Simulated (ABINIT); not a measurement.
Crystal: TlBi2.

```
CELL_PARAMETERS angstrom
5.70866 0.00000 0.00000
-2.85433 4.94385 0.00000
0.00000 0.00000 3.39376
ATOMIC_POSITIONS crystal
Bi 0.33333 0.66667 0.50000
Bi 0.66667 0.33333 0.50000
Tl 0.00000 0.00000 0.00000
```

The cell is a database's computed one.

Base run:

```yaml
Program: ABINIT 10.8.3 (patched build)
Functional: LDA
Potentials_or_basis: PseudoDojo NC SR LDA v0.4 stringent
Cutoff: 925 eV
k_mesh: 4 × 4 × 6
Occupations: fermi-dirac, width 0.05 eV
Spin: no spin polarisation
```

Its results: pressure -4.8 GPa.

Task: The run is repeated on the same cell with these changes: k mesh from 4 × 4 × 6 to 10 × 10 × 12, shifted; occupations from fermi-dirac, width 0.05 eV to gaussian, width 0.1 eV. What comes out?

Result: Pressure -5.2 GPa.

Not every run made on this cell is shown here.

Run times: of two timed runs behind this (inputs of 3 atoms), the shorter took 42 s of wall time and the longer 8.2 min, on 4 MPI ranks of Arm Neoverse V1. For example: LDA single point, 42 s. The hosts were shared with other jobs, which can slow a run.
